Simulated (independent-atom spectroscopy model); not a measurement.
# Electron backscattering and penetration of Zn₂SiO₄

Material: Zn₂SiO₄, density 4.664 g/cm³ (from a cell in the Crystallography Open Database). Monte Carlo simulation with 6000 electron tracks, free-atom Dirac elastic cross sections and the Joy-Luo stopping power; no straggling, secondaries or channelling.

Beam tilt 45° from the normal.

```
beam (keV)  backscatter coefficient  mean exit energy / beam energy  depth holding 99 % of tracks (nm)  median deposition depth (nm)  radius holding 90 % of exits (nm)
         5                     0.33                            0.68                                180                            52                                120
        10                     0.35                            0.70                                560                           160                                350
        50                     0.34                            0.70                               8600                          2600                               5600
```

Run: 1.4 s of CPU time on 1 thread of Intel(R) Xeon(R) Processor @ 2.60GHz (shared host), peak memory 0.87 GiB.
